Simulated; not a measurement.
A relaxation computed with an electronic-structure code, from input to last step.

```yaml
crystal:
  lattice:
    - [4.3398433544, 0.0, 0.0]
    - [-2.1699216772, 3.7584145934, 0.0]
    - [0.0, 0.0, 6.8819040238]
  atoms:
    - { symbol: Mg, position: [0.0, 0.0, 0.0] }
    - { symbol: Mg, position: [0.3333333333, 0.6666666667, 0.6420060509] }
    - { symbol: Mg, position: [0.6666666667, 0.3333333333, 0.3579939491] }
    - { symbol: As, position: [0.3333333333, 0.6666666667, 0.2347022565] }
    - { symbol: As, position: [0.6666666667, 0.3333333333, 0.7652977435] }
basis:
  ecutwfc: 500
kpoints:
  mp_grid: { grid: [9, 9, 4] }
hamiltonian:
  xc: r2scan
scf:
  occupations: { method: gaussian, width: 0.02 }
output:
  forces: true
  stress: true
  eigenvalues: true
relax:
  adjacent_minimum: "off"
  f_tol: 0.01
  max_steps: 30
  cell: { stress_tol: 0.1, fix: [volume] }
```

```bash
dft run input.yaml --threads 1 --pin off --max-ram 2560MiB --backend cpu --events-out ev --progress --plain --runs-dir out
```

Theory: DFT r2SCAN, scalar-relativistic, plane waves, PAW.

The volume is held at 1.06 times that of the relaxed cell.

Of 4 frames 3 are shown, positions in Å and forces in eV/Å; the SCF threshold varies from step to step. Steps run on the plane waves of an earlier cell, with a Pulay correction in the pressure. The basis is chosen afresh for the last frame, the zero of the energies, and at times for earlier ones too; energy and pressure step there, also at an unchanged geometry.

```xyz
5
Lattice="4.3398 0.0000 0.0000 -2.1699 3.7584 0.0000 0.0000 0.0000 6.8819" Properties=species:S:1:pos:R:3:forces:R:3 pbc="T T T" step=1 free_energy_over_end_meV_per_atom=0.20 pressure_GPa=-3.11
Mg    0.0000    0.0000    0.0000    0.0000    0.0000    0.0000
Mg    0.0000    2.5056    4.4182    0.0000    0.0000    0.0099
Mg    2.1699    1.2528    2.4637    0.0000    0.0000   -0.0099
As    0.0000    2.5056    1.6152    0.0000    0.0000    0.0668
As    2.1699    1.2528    5.2667    0.0000    0.0000   -0.0668
5
Lattice="4.3310 0.0000 0.0000 -2.1655 3.7508 0.0000 0.0000 0.0000 6.9100" Properties=species:S:1:pos:R:3:forces:R:3 pbc="T T T" step=2 free_energy_over_end_meV_per_atom=0.11 pressure_GPa=-2.95
Mg    0.0000    0.0000    0.0000    0.0000    0.0000    0.0000
Mg    0.0000    2.5005    4.4317    0.0000    0.0000    0.0214
Mg    2.1655    1.2503    2.4783    0.0000    0.0000   -0.0214
As    0.0000    2.5005    1.6403    0.0000    0.0000   -0.0508
As    2.1655    1.2503    5.2697    0.0000    0.0000    0.0508
5
Lattice="4.3348 0.0000 0.0000 -2.1674 3.7540 0.0000 0.0000 0.0000 6.8980" Properties=species:S:1:pos:R:3:forces:R:3 pbc="T T T" step=4 free_energy_over_end_meV_per_atom=0.00 pressure_GPa=-3.01
Mg    0.0000    0.0000    0.0000    0.0000    0.0000    0.0000
Mg    0.0000    2.5027    4.4285    0.0000    0.0000    0.0046
Mg    2.1674    1.2513    2.4695    0.0000    0.0000   -0.0046
As    0.0000    2.5027    1.6299    0.0000    0.0000   -0.0030
As    2.1674    1.2513    5.2681    0.0000    0.0000    0.0030
```

The run took 56 s on 1 thread of Intel(R) Xeon(R) Platinum 8488C (Sapphire Rapids), on a shared host, peak memory 0.76 GiB.